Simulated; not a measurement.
Wanted: the native input for a run.

```yaml
Task: single point
Functional: PBE
Potentials_or_basis: built-in PAW
Cutoff: "420 eV (not typed: the program's choice for these potentials)"
k_mesh: 7 × 7 × 7
Occupations: gaussian, width 0.012 eV
Spin: no spin polarisation
```

WO3:

```
W O
1.0
     3.80620    0.00000    0.00000
     0.00000    3.80620    0.00000
     0.00000    0.00000    3.80620
W O
1 3
Cartesian
  0.0000 0.0000 0.0000
  1.9031 0.0000 0.0000
  0.0000 1.9031 0.0000
  0.0000 0.0000 1.9031
```

The cell comes from a database or a generator and needn't be the stable form of this composition.

One way to write it, as run:

input.yaml

```yaml
crystal:
  lattice:
    - [3.80620475, 0.0, 0.0]
    - [0.0, 3.80620475, 0.0]
    - [0.0, 0.0, 3.80620475]
  atoms:
    - { symbol: W, position: [0.0, 0.0, 0.0] }
    - { symbol: O, position: [0.5, 0.0, 0.0] }
    - { symbol: O, position: [0.0, 0.5, 0.0] }
    - { symbol: O, position: [0.0, 0.0, 0.5] }
hamiltonian:
  xc: pbe
  pseudopotentials: { kind: paw }
kpoints:
  mp_grid: { grid: [7, 7, 7] }
scf:
  occupations: { method: gaussian, width: 0.012 }
output:
  forces: true
  stress: true
  eigenvalues: true
  write_density: true
  write_potential: true
  elf: true
  volumetric_format: npy
```

Potentials or basis: built-in PAW.

The run is started by

```console
$ dft run input.yaml --threads 2 --pin off --max-ram 5632MiB --backend cpu --events-out ev --progress --plain --runs-dir out
```

It gave:

The pressure is 3.8 GPa. The band gap on the k mesh is 0.71 eV, indirect (least direct gap 1.68 eV).

Caveat: odd divisions of the mesh miss points on the zone boundary, where band edges often lie, so the gap on the mesh can be too wide; the pressure holds a Pulay correction of +0.6 GPa for the finite cutoff; spin-orbit coupling is left out, which moves the levels of the heavy elements.

It took 2.1 s on 2 threads of Intel(R) Xeon(R) Processor @ 2.50GHz (Skylake/Cascade Lake), on a shared host, peak memory 0.34 GiB.
